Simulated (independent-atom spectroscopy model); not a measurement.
# Ion backscattering of NaGdS₂

Material: NaGdS₂, density 4.382 g/cm³ (from a cell in the Crystallography Open Database). Simulated ion backscattering from a thin film (Rutherford cross sections with L'Ecuyer screening, mean atomic weights, no energy loss or resonances); ideal resolution, and atoms about as light as the ion give no peak.

Conditions: 2.3 MeV ⁴He ions, scattering angle 170°.

```
energy (keV)  assignment  relative intensity  kinematic factor  cross section (b/sr)
        1144          Na                 2.8            0.4974                 0.113
        1398           S                12.2            0.6076                 0.246
        2079          Gd               100.0            0.9039                  4.02
```
